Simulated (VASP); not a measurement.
# Find the fault: MoS₂, band structure

MoS₂, R3m (no. 160), 3 atoms in the cell. PBEsol; PAW potentials Mo_sv, S (PBE set).

The run ends normally, but its results are wrong: band energies at the path's corners off by up to 0.0932 eV; smallest gap over path and mesh 0.9087 in place of 0.8943 eV.

The input:

INCAR:
```
SYSTEM = MoS2
ALGO = Normal ; EDIFF = 1E-6
EFERMI = MIDGAP ; ENCUT = 300
GGA = PS ; GGA_COMPAT = .False.
ISMEAR = 0 ; LASPH = .True.
LCHARG = .False. ; LMAXMIX = 4
LREAL = .False. ; LWAVE = .False.
NBANDS = 26 ; NELM = 60
PREC = Accurate ; SIGMA = 2.0
```

KPOINTS:
```
Automatic mesh
0
Gamma
  7 7 7
  0 0 0
```

KPOINTS_OPT:
```
path GLB1,BZGX,QFP1Z,LP
12
line-mode
reciprocal
 0.0000000000  0.0000000000  0.0000000000  G
 0.5000000000  0.0000000000  0.0000000000  L

 0.5000000000  0.0000000000  0.0000000000  L
 0.5000000000  0.1813340090 -0.1813340090  B1

 0.8186659910  0.5000000000  0.1813340090  B
 0.5000000000  0.5000000000  0.5000000000  Z

 0.5000000000  0.5000000000  0.5000000000  Z
 0.0000000000  0.0000000000  0.0000000000  G

 0.0000000000  0.0000000000  0.0000000000  G
 0.3406670045  0.0000000000 -0.3406670045  X

 0.6593329955  0.3406670045  0.0000000000  Q
 0.5000000000  0.5000000000  0.0000000000  F

 0.5000000000  0.5000000000  0.0000000000  F
 0.6593329955  0.6593329955  0.1813340090  P1

 0.6593329955  0.6593329955  0.1813340090  P1
 0.5000000000  0.5000000000  0.5000000000  Z

 0.5000000000  0.0000000000  0.0000000000  L
 0.8186659910  0.3406670045  0.3406670045  P
```

POSCAR:
```
MoS2
1.0
    1.5800000000      0.9122134253      6.1500000000
   -1.5800000000      0.9122134253      6.1500000000
    0.0000000000     -1.8244268506      6.1500000000
Mo S
1 2
Direct
    0.0000000000      0.0000000000      0.0000000000
    0.4170000000      0.4170000000      0.4170000000
    0.2500000000      0.2500000000      0.2500000000
```

Commands:
```
cat potpaw_PBE.64/Mo_sv/POTCAR potpaw_PBE.64/S/POTCAR > POTCAR
mpirun -np 1 vasp_std > vasp.out
```

## Answer

Cause: smearing far too wide.

Changes that mend it:
```
- SIGMA = 2.0
+ SIGMA = 0.03
```

The faulty run was also given a lower NELM, to keep it short.

The working inputs serve as the yardstick here. Their own meshes and cutoffs needn't be converged.

Wall time of the runs with 3 atoms in the input: PBEsol band structure (2 runs), 92 s to 1.7 min each; PBEsol relaxation, 80 min. They ran on one MPI rank of Intel Xeon Platinum 8375C (Ice Lake). The times give a sense of scale, and aren't a controlled comparison. The hosts were shared with other jobs, which can slow a run.
